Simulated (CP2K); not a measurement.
# CsO2 (I4/mmm) in CP2K: reference runs

Reference runs on CsO2: the cell as given and a disturbed copy.

Program: CP2K 2026.2. These are calculated values, not measurements. Logs are shortened: lines on timing, memory, paths and dates and some standing lists are left out, and cuts for length are marked.

### 1 The crystal as given

It takes space group I4/mmm (No. 139, tetragonal). The conventional cell has a = 4.477 Å, b = 4.477 Å, c = 7.350 Å, α = 90.00°, β = 90.00°, γ = 90.00°. Around Cs (site symmetry 4/mmm) lie 10 O at 3.08 to 3.22 Å. O (site symmetry 4mm) is surrounded by 1 O at 1.19 Å.

### 2 Single point, PBE

Contents of cso2_scf.inp:

```
&GLOBAL
  PROJECT cso2_scf
  RUN_TYPE ENERGY_FORCE
  PRINT_LEVEL LOW
&END GLOBAL
&FORCE_EVAL
  METHOD QS
  STRESS_TENSOR ANALYTICAL
  &DFT
    BASIS_SET_FILE_NAME BASIS_MOLOPT_UZH
    POTENTIAL_FILE_NAME POTENTIAL_UZH
    &MGRID
      CUTOFF 600
      REL_CUTOFF 60
      NGRIDS 4
    &END MGRID
    &QS
      METHOD GPW
      EPS_DEFAULT 1.0E-10
    &END QS
    &KPOINTS
      SCHEME MONKHORST-PACK 8 8 8
      GAMMA_CENTERED T
      SYMMETRY T
      SYMMETRY_BACKEND SPGLIB
    &END KPOINTS
    &SCF
      SCF_GUESS ATOMIC
      EPS_SCF 1.0E-6
      MAX_SCF 100
      ADDED_MOS 12
      CHOLESKY OFF
      EPS_EIGVAL 1.0E-7
      &DIAGONALIZATION ON
        ALGORITHM STANDARD
      &END DIAGONALIZATION
      &MIXING ON
        METHOD BROYDEN_MIXING
        ALPHA 0.4
        BETA 1.5
        NBUFFER 8
      &END MIXING
      &SMEAR ON
        METHOD FERMI_DIRAC
        ELECTRONIC_TEMPERATURE 580.23
      &END SMEAR
    &END SCF
    &XC
      &XC_FUNCTIONAL PBE
      &END XC_FUNCTIONAL
    &END XC
    &PRINT
      &KPOINTS ON
      &END KPOINTS
      &MULLIKEN ON
      &END MULLIKEN
      &MO ON
        ENERGIES T
        OCCUPATION_NUMBERS T
        &EACH
          QS_SCF 0
        &END EACH
        ADD_LAST NUMERIC
      &END MO
      &LOWDIN ON
      &END LOWDIN
      &HIRSHFELD ON
        SHAPE_FUNCTION DENSITY
      &END HIRSHFELD
    &END PRINT
  &END DFT
  &SUBSYS
    &CELL
      ABC 4.8505040460 4.8505040460 4.8505040460
      ALPHA_BETA_GAMMA 125.0323184644 125.0323184644 81.4845094065
      PERIODIC XYZ
    &END CELL
    &COORD
      SCALED
      Cs  0.0000000000 0.0000000000 0.0000000000
      O   0.5811000000 0.5811000000 0.0000000000
      O   0.4189000000 0.4189000000 0.0000000000
    &END COORD
    &KIND Cs
      BASIS_SET TZVP-MOLOPT-PBE-GTH-q9
      POTENTIAL GTH-PBE-q9
    &END KIND
    &KIND O
      BASIS_SET TZVP-MOLOPT-PBE-GTH-q6
      POTENTIAL GTH-PBE-q6
    &END KIND
    &PRINT
      &ATOMIC_COORDINATES ON
      &END ATOMIC_COORDINATES
      &CELL ON
      &END CELL
    &END PRINT
  &END SUBSYS
  &PRINT
    &FORCES ON
    &END FORCES
    &STRESS_TENSOR ON
    &END STRESS_TENSOR
  &END PRINT
&END FORCE_EVAL
```

Potentials or basis: POTENTIAL_UZH Cs GTH-PBE-q9, O GTH-PBE-q6; TZVP-MOLOPT-PBE-GTH basis.

Run with:

```console
$ OMP_NUM_THREADS=1 cp2k.psmp -i cso2_scf.inp -o cso2_scf.out
```

cso2_scf.out:

```text

 CP2K| version string:                                       CP2K version 2026.2
 CP2K| Input file name                                              cso2_scf.inp

 GLOBAL| Force Environment number                                              1
 GLOBAL| Basis set file name                                    BASIS_MOLOPT_UZH
 GLOBAL| Potential file name                                       POTENTIAL_UZH
 GLOBAL| MM Potential file name                                     MM_POTENTIAL
 GLOBAL| Coordinate file name                                      __STD_INPUT__
 GLOBAL| Method name                                                        CP2K
 GLOBAL| Project name                                                   cso2_scf
 GLOBAL| Run type                                                   ENERGY_FORCE
 GLOBAL| FFT library                                                       FFTW3
[... 8 lines left out ...]
 GLOBAL| CPU model name                                                  UNKNOWN

 CELL| Volume [angstrom^3]:                                            73.659969
 CELL| Vector a [angstrom]:       4.851     0.000     0.000   |a| =     4.850504
 CELL| Vector b [angstrom]:       0.718     4.797     0.000   |b| =     4.850504
 CELL| Vector c [angstrom]:      -2.784    -2.399     3.166   |c| =     4.850504
 CELL| Angle (b,c), alpha [degree]:                                   125.032318
 CELL| Angle (a,c), beta  [degree]:                                   125.032318
 CELL| Angle (a,b), gamma [degree]:                                    81.484509
 CELL| Numerically orthorhombic:                                              NO
 CELL| Periodicity                                                           XYZ

 CELL_REF| Volume [angstrom^3]:                                        73.659969
 CELL_REF| Vector a [angstrom     4.851     0.000     0.000   |a| =     4.850504
 CELL_REF| Vector b [angstrom     0.718     4.797     0.000   |b| =     4.850504
 CELL_REF| Vector c [angstrom    -2.784    -2.399     3.166   |c| =     4.850504
 CELL_REF| Angle (b,c), alpha [degree]:                               125.032318
 CELL_REF| Angle (a,c), beta  [degree]:                               125.032318
 CELL_REF| Angle (a,b), gamma [degree]:                                81.484509
 CELL_REF| Numerically orthorhombic:                                          NO
 CELL_REF| Periodicity                                                       XYZ
[... 9 lines left out ...]
 TOTAL NUMBERS AND MAXIMUM NUMBERS

  Total number of            - Atomic kinds:                                   2
                             - Atoms:                                          3
                             - Shell sets:                                     3
                             - Shells:                                        22
                             - Primitive Cartesian functions:                 16
                             - Cartesian basis functions:                     55
                             - Spherical basis functions:                     52

  Maximum angular momentum of- Orbital basis functions:                        2
                             - Local part of the GTH pseudopotential:          2
                             - Non-local part of the GTH pseudopotential:      3

 MODULE QUICKSTEP: ATOMIC COORDINATES IN ANGSTROM

   Atom Kind Element         X             Y             Z       Z(eff)     Mass
      1    1 Cs   55      0.000000      0.000000      0.000000   9.0000 132.9055
      2    2 O     8      3.236001      2.787555      0.000000   6.0000  15.9994
      3    2 O     8      2.332750      2.009476      0.000000   6.0000  15.9994

 SCF PARAMETERS         Density guess:                                    ATOMIC
                        --------------------------------------------------------
                        max_scf:                                             100
                        max_scf_history:                                       0
                        max_diis:                                              4
[... 5 lines left out ...]
                        --------------------------------------------------------
                        level_shift [a.u.]:                             0.000000
                        added MOs                                        12    0
                        --------------------------------------------------------
                        Mixing method:                            BROYDEN_MIXING
[... 11 lines left out ...]
 *******************************************************************************
 BRILLOUIN| K-point scheme                                        Monkhorst-Pack
 BRILLOUIN| K-Point grid                                             8    8    8
 BRILLOUIN| Gamma-centered k-point mesh                                     ON
 BRILLOUIN| K-point symmetry accuracy                               0.100000E-05
 BRILLOUIN| K-Point point group symmetrization                                ON
 BRILLOUIN| Symmetry backend                                             SPGLIB
 BRILLOUIN| Symmetry reduction method                                    SPGLIB
 BRILLOUIN| Wavefunction type                                            COMPLEX
 BRILLOUIN| List of Kpoints [2 Pi/Bohr]                                       59
 BRILLOUIN| Number           Weight            X              Y              Z
 BRILLOUIN|     1           0.01562       -0.37500       -0.37500       -0.37500
 BRILLOUIN|     2           0.01562       -0.37500       -0.37500       -0.25000
 BRILLOUIN|     3           0.00781       -0.37500       -0.37500       -0.12500
 BRILLOUIN|     4           0.01562       -0.37500       -0.37500        0.25000
 BRILLOUIN|     5           0.00391       -0.37500       -0.37500        0.37500
 BRILLOUIN|     6           0.03125       -0.37500       -0.25000       -0.37500
[... 32 lines left out ...]
 BRILLOUIN|    39           0.03125       -0.25000        0.00000       -0.25000
 BRILLOUIN|    40           0.01562       -0.25000        0.00000        0.00000
 [... further k-points ...]
 *******************************************************************************

 Extrapolation method: initial_guess

 Number of electrons:                                                         21
 Number of occupied orbitals:                                                 11
 Number of molecular orbitals:                                                23

 Number of orbital functions:                                                 52
 Number of independent orbital functions:                                     52

 SCF WAVEFUNCTION OPTIMIZATION

  Step     Update method      Time    Convergence         Total energy    Change
  ------------------------------------------------------------------------------
     1 NoMix/Diag. 0.40E+00    2.5     0.66338638       -52.3391051098 -5.23E+01
     2 Broy./Diag. 0.40E+00    2.9     0.05362849       -50.3211957781  2.02E+00
     3 Broy./Diag. 0.40E+00    2.9     0.06096357       -51.5774576255 -1.26E+00
     4 Broy./Diag. 0.40E+00    2.9     0.02768333       -52.1021847622 -5.25E-01
     5 Broy./Diag. 0.40E+00    2.9     0.01187975       -51.9431975784  1.59E-01
     6 Broy./Diag. 0.40E+00    2.9     0.01500680       -52.0529536669 -1.10E-01
     7 Broy./Diag. 0.40E+00    2.9     0.00556823       -52.1029862425 -5.00E-02
     8 Broy./Diag. 0.40E+00    2.9     0.00171749       -52.1287431521 -2.58E-02
     9 Broy./Diag. 0.40E+00    2.9     0.00030368       -52.1098829535  1.89E-02
    10 Broy./Diag. 0.40E+00    2.9     0.00017646       -52.1113063621 -1.42E-03
    11 Broy./Diag. 0.40E+00    2.9     0.00021120       -52.1098117295  1.49E-03
    12 Broy./Diag. 0.40E+00    3.0     0.00006947       -52.1092458921  5.66E-04
    13 Broy./Diag. 0.40E+00    2.9     0.00002101       -52.1090817799  1.64E-04
    14 Broy./Diag. 0.40E+00    3.0     0.00000388       -52.1090932037 -1.14E-05
    15 Broy./Diag. 0.40E+00    2.9     0.00000786       -52.1091136857 -2.05E-05
    16 Broy./Diag. 0.40E+00    3.0     0.00000361       -52.1091097829  3.90E-06
    17 Broy./Diag. 0.40E+00    3.0     0.00000165       -52.1091036131  6.17E-06
    18 Broy./Diag. 0.40E+00    3.0     0.00000085       -52.1090961560  7.46E-06

  *** SCF run converged in    18 steps ***

  Electronic density on regular grids:        -20.9999999983        0.0000000017
  Core density on regular grids:               20.9999999984       -0.0000000016
  Total charge density on r-space grids:        0.0000000001
  Total charge density g-space grids:           0.0000000001

  Overlap energy of the core charge distribution:               0.00000000115069
  Self energy of the core charge distribution:               -125.44121746113066
  Core Hamiltonian energy:                                     32.16448587327337
  Hartree energy:                                              51.40327442769289
  Exchange-correlation energy:                                -10.23322292637147
  Electronic entropic energy:                                  -0.00241606983689
  Fermi energy:                                                 0.14055087457323

  Total energy:                                               -52.10909615601012
  Total energy (extrapolated to T->0):                        -52.10788812109168

 MO| EIGENVALUES AND OCCUPATION NUMBERS FOR K POINT 1
 MO|
 MO|  Index      Eigenvalue [a.u.]        Eigenvalue [eV]             Occupation
 MO|      1              -0.852760             -23.204774               2.000000
 MO|      2              -0.655689             -17.842209               2.000000
 MO|      3              -0.372678             -10.141093               2.000000
 MO|      4              -0.196865              -5.356967               2.000000
 MO|      5              -0.186063              -5.063034               2.000000
 MO|      6              -0.170419              -4.637343               2.000000
[... 15 lines left out ...]
 MO|     22               0.795704              21.652220               0.000000
 MO|     23               0.823681              22.413493               0.000000
 MO| Sum:                                                              20.800732
 MO| E(Fermi):            0.140551 a.u.          3.824584 eV
[... 354 lines left out ...]
 MO|      3              -0.370762             -10.088936               2.000000
 MO|      4              -0.192192              -5.229800               2.000000
 MO|      5              -0.186262              -5.068458               2.000000
 MO|      6              -0.175284              -4.769711               2.000000
[... 15 lines left out ...]
 MO|     22               0.775493              21.102250               0.000000
 MO|     23               0.797156              21.691708               0.000000
 MO| Sum:                                                              21.283654
 MO| E(Fermi):            0.140551 a.u.          3.824584 eV

 [... the levels of further k-points ...]

 !-----------------------------------------------------------------------------!
                     Mulliken Population Analysis

 #  Atom  Element  Kind  Atomic population                           Net charge
       1     Cs       1          8.202461                              0.797539
       2     O        2          6.398770                             -0.398770
       3     O        2          6.398770                             -0.398770
 # Total charge                             21.000000                  0.000000

 !-----------------------------------------------------------------------------!

 !-----------------------------------------------------------------------------!
                           Hirshfeld Charges

  #Atom  Element  Kind  Ref Charge     Population                    Net charge
      1       Cs     1       9.000          8.660                         0.340
      2       O      2       6.000          6.170                        -0.170
      3       O      2       6.000          6.170                        -0.170

  Total Charge                                                           -0.000
 !-----------------------------------------------------------------------------!

 LOWDIN POPULATION ANALYSIS

 #  Atom  Element  Kind  Atomic population                           Net charge
       1     Cs       1          8.556949                              0.443051
       2     O        2          6.221525                             -0.221525
       3     O        2          6.221525                             -0.221525
 # Total charge                             21.000000                 -0.000000

 ENERGY| Total FORCE_EVAL ( QS ) energy [hartree]            -52.109094271705608

 FORCES| Atomic forces [hartree/bohr]
 FORCES|   Atom     x               y               z               |f|
 FORCES|      1  1.23661324E-09  1.06524981E-09 -1.44178661E-15   1.63216711E-09
 FORCES|      2  1.56353177E-01  1.34685703E-01  1.60212475E-06   2.06365100E-01
 FORCES|      3 -1.56353179E-01 -1.34685704E-01 -1.60212477E-06   2.06365102E-01
 FORCES| Sum    -2.29793962E-12 -1.97605821E-12 -1.95064964E-14
 FORCES| Total atomic force                                       3.03079412E-12

 STRESS| Analytical stress tensor [bar]
 STRESS|                        x                   y                   z
 STRESS|      x        1.53562309420E+05   1.31208914603E+05  -7.98464658114E+00
 STRESS|      y        1.31208914603E+05   1.14271174058E+05  -6.87839865404E+00
 STRESS|      z       -7.98464658114E+00  -6.87839865404E+00   1.24027718087E+03
 STRESS| 1/3 Trace                                             8.96912535532E+04
 STRESS| Determinant                                           4.11729861931E+11

 STRESS| Eigenvectors and eigenvalues of the analytical stress tensor [bar]
 STRESS|                        1                   2                   3
 STRESS| Eigenvalues   1.24027676229E+03   1.24523914486E+03   2.66588244752E+05
 STRESS|      x           0.000003452462     -0.652657349223      0.757653208594
 STRESS|      y           0.000056846446      0.757653207503      0.652657348024
 STRESS|      z           0.999999998378     -0.000040816617     -0.000039717020
```

Run time: 59 s. Hardware: 1 thread of Arm Neoverse V1, shared host; peak memory 0.45 GiB.

What came out:

```yaml
Free_energy: -1417.9606 eV
Pressure: 9.0 GPa
Largest_force: 10.612 eV/Å
Band_gap_on_the_k_mesh: none (metal or under the smearing width)
Mulliken_charges: Cs +0.80; O -0.40 e
Hirshfeld_charges: Cs +0.34; O -0.17 e
```

Forces on the atoms (eV/Å):
```
Cs   0.000  0.000  0.000
O    8.040  6.926  0.000
O   -8.040 -6.926  0.000
```

Stress tensor (GPa, compression positive):
```
15.36 13.12  0.00
13.12 11.43  0.00
 0.00  0.00  0.12
```

Levels at points of the mesh, in eV from the Fermi level:
| k point | band 9 | band 10 | band 11 | band 12 | band 13 | band 14 |
| --- | --- | --- | --- | --- | --- | --- |
| (0.00, 0.00, 0.00) | -6.82 | -0.36 | -0.36 | 2.91 | 4.23 | 5.88 |
| (0.00, 0.00, 0.50) | -6.47 | -0.83 | 0.06 | 4.72 | 5.33 | 6.72 |
| (0.00, 0.50, 0.00) | -6.90 | -0.09 | -0.02 | 3.38 | 5.28 | 6.32 |
| (0.50, 0.50, 0.50) | -6.67 | 0.12 | 0.12 | 3.00 | 4.62 | 5.72 |

Caveat: Mulliken charges move with the basis; the basis of atomic orbitals isn't converged, which shifts pressures, moduli and gaps; an odd number of electrons without spin polarisation forces a metal; a magnetic or distorted state may lie lower.

### 3 Single point, PBE (atoms moved at random, drawn with an rms of 0.05 Å)

cso2_scf.inp: that of step 2 with these lines changed.

```diff
@@ -44,3 +44,3 @@
         METHOD FERMI_DIRAC
-        ELECTRONIC_TEMPERATURE 580.23
+        ELECTRONIC_TEMPERATURE [K] 580.226
       &END SMEAR
@@ -48,3 +48,7 @@
     &XC
-      &XC_FUNCTIONAL PBE
+      &XC_FUNCTIONAL
+        &GGA_X_PBE
+        &END GGA_X_PBE
+        &GGA_C_PBE
+        &END GGA_C_PBE
       &END XC_FUNCTIONAL
@@ -79,5 +83,5 @@
       SCALED
-      Cs  0.0000000000 0.0000000000 0.0000000000
-      O   0.5811000000 0.5811000000 0.0000000000
-      O   0.4189000000 0.4189000000 0.0000000000
+      Cs  -0.0071530000 0.0103910000 0.0020990000
+      O   0.5788790000 0.5880860000 0.0111620000
+      O   0.4176790000 0.4102780000 0.0018230000
     &END COORD
@@ -96,2 +100,4 @@
       &END CELL
+      &SYMMETRY ON
+      &END SYMMETRY
     &END PRINT
```

Potentials or basis: POTENTIAL_UZH Cs GTH-PBE-q9, O GTH-PBE-q6; TZVP-MOLOPT-PBE-GTH basis.

Run with:

```console
$ OMP_NUM_THREADS=1 cp2k.psmp -i cso2_scf.inp -o cso2_scf.out
```

Wall time 75 s (1 thread of Arm Neoverse V1, shared host); peak memory 0.49 GiB.

The run converged. Its results:

```
Free energy            : -1418.1559 eV
Pressure               : 7.5 GPa
Largest force          : 8.668 eV/Å
Band gap on the k mesh : none (metal or under the smearing width)
Mulliken charges       : Cs +0.81; O -0.41, -0.40 e
Hirshfeld charges      : Cs +0.34; O -0.17 e
```

Forces on the atoms (eV/Å):
```
Cs   0.007 -0.085  0.019
O    6.328  5.922  0.172
O   -6.330 -5.839 -0.192
```

Stress tensor (GPa, compression positive):
```
11.91 10.96  0.38
10.96 10.49  0.36
 0.38  0.36  0.16
```

Levels at points of the mesh, in eV from the Fermi level:
```
           k point  band 7  band 8  band 9  band 10  band 11  band 12  band 13  band 14  band 15  band 16
(0.00, 0.00, 0.00)   -7.56   -6.50   -6.49    -0.36    -0.35     3.06     4.39     6.07     6.43     6.46
(0.00, 0.00, 0.50)   -7.43   -6.28   -6.16    -0.80     0.06     4.82     5.51     6.91     7.69     7.74
(0.00, 0.50, 0.00)   -7.03   -7.00   -6.72    -0.09    -0.01     3.54     5.40     6.50     6.97     7.41
(0.00, 0.50, 0.50)   -7.04   -7.00   -6.70    -0.09    -0.02     3.54     5.41     6.49     7.01     7.40
(0.50, 0.00, 0.00)   -7.04   -7.00   -6.68    -0.08    -0.02     3.54     5.42     6.47     7.05     7.38
(0.50, 0.00, 0.50)   -7.04   -7.00   -6.66    -0.08    -0.02     3.54     5.43     6.46     7.08     7.37
(0.50, 0.50, 0.00)   -7.43   -6.29   -6.15    -0.80     0.06     4.83     5.48     6.91     7.68     7.74
(0.50, 0.50, 0.50)   -7.35   -6.36   -6.35     0.11     0.11     3.16     4.77     5.84     7.57     8.19
```

Caveat: Mulliken charges move with the basis; the basis of atomic orbitals isn't converged, which shifts pressures, moduli and gaps; an odd number of electrons without spin polarisation forces a metal; a magnetic or distorted state may lie lower. The run has no spin-orbit coupling, so splittings on Cs are missing.
